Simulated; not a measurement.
In2O3 with Mn replacing In: which input changes reach the field gradients?

Cell: a supercell of In2O3 (corundum type, R-3c) built from a COD entry, with the ions relaxed around the defect (PBE).

```
Mn In O
1.0
    -5.48700   -3.16792    4.83667
     5.48700   -3.16792    4.83667
     0.00000    6.33584    4.83667
Mn In O
1 15 24
Cartesian
  0.0041 -0.0042 5.0933
  0.0023 -3.1596 10.0051
  -2.7480 1.5857 10.0325
  2.7538 1.5931 10.0247
  0.0265 0.0026 2.0692
  0.0083 -3.1125 6.8594
  -2.7254 1.5697 6.8870
  2.6992 1.5569 6.8765
  0.0077 0.0054 9.3137
  -0.0059 3.1252 4.5068
  2.7189 -1.5459 4.4689
  -2.7216 -1.5550 4.4956
  -0.0065 0.0022 12.4494
  -0.0157 3.1790 7.6518
  2.7612 -1.5789 7.6104
  -2.7224 -1.5557 7.5929
  -1.1199 1.5926 8.4787
  4.3736 1.5598 8.4698
  1.6448 0.0290 3.5824
  1.6309 -3.1619 8.4232
  -0.7971 -1.7579 8.4646
  -0.8089 1.3154 3.7331
  1.9273 2.9874 8.4483
  -3.5452 3.0120 8.4655
  1.9573 0.1686 8.4851
  -3.5664 0.1806 8.4841
  -0.8262 -4.5610 8.4452
  -0.7170 -1.3419 3.7554
  1.0344 -1.4197 5.9872
  -4.3770 -1.5684 6.0384
  -1.6441 -0.0258 10.8803
  -1.6083 3.2025 6.1018
  0.7298 1.5392 5.9962
  0.8225 -1.3979 10.8786
  -1.9314 -2.9883 6.0287
  3.5525 -2.9762 6.0611
  -1.8763 -0.1711 6.0379
  3.5770 -0.1964 6.0698
  0.8093 4.5219 6.0790
  0.8069 1.4344 10.8684
```

Atoms are numbered from 1 in the order listed; like atoms form one site, named after its first atom.

Reference run. Level of theory: DFT, PBE, plane waves and PAW, scalar-relativistic, collinear spin, 420 eV cutoff, Γ-centred 3×3×3 k-points, Fermi–Dirac smearing 0.01 eV. Start moments as typed (μB): 4 on each Mn, none on the rest.

It gives V_zz (10²¹ V/m²) Mn -6.18 (η 0.32), In14 9.17 (η 0.51), O33 -5.28 (η 0.96), among others. Each of these runs changes the input as listed (caps on SCF iterations aside):

A. scf.mixing.preconditioner: not typed → none; scf.convergence.dr2_threshold: not typed → 1e-11; basis.ecutwfc: not typed → 40.4 Ry
B. scf.convergence.dr2_threshold: not typed → 1e-09; scf.algorithm: not typed → density_mixing

Problem. How does each run end, and how far do the gradients move?

Solution. 

```
run   Mn V_zz (η)  In14 V_zz (η)  O33 V_zz (η)  largest change of a gradient tensor, all atoms       note
  A  -6.19 (0.32)    9.19 (0.51)  -5.29 (0.96)                                            0.02  converged
  B  -6.18 (0.32)    9.17 (0.51)  -5.28 (0.96)                                            0.00  converged
```

Run A moves them most, on In14 (V_zz from 9.17 to 9.19).

Run A changes scf.convergence.dr2_threshold, basis.ecutwfc together, so the table can't tell their shares apart.

On the reference run: The defect repeats with the cell of 40 atoms, so it feels its images: sites between two images don't show the values beside a lone defect, and zeros or small values of η there can come from the images' arrangement. In and O carry a gradient in the pure host already, so the values there aren't the defect's effect alone. The centre was started off its lattice site, so that it could distort. The defect cell has no gap above 0.1 eV on its mesh, so the values can hang on the smearing and the k-mesh. Without spin–orbit coupling (the program notes it for In) the gradients can shift by some per cent, and by up to a factor of two as the program warns. The cell keeps the host's lattice, and with the defect in it the PBE pressure is 6 GPa.

Cost: 3 timed runs behind this (inputs of 40 atoms) took 6.8 to 40 min of wall time each, on 4 threads of Arm Neoverse V1. Launch command: `dft run input.yaml --threads 4 --pin off --max-ram 10240MiB --backend cpu --events-out ev --progress --plain --runs-dir out`. The machines were shared, and the program was a development build.
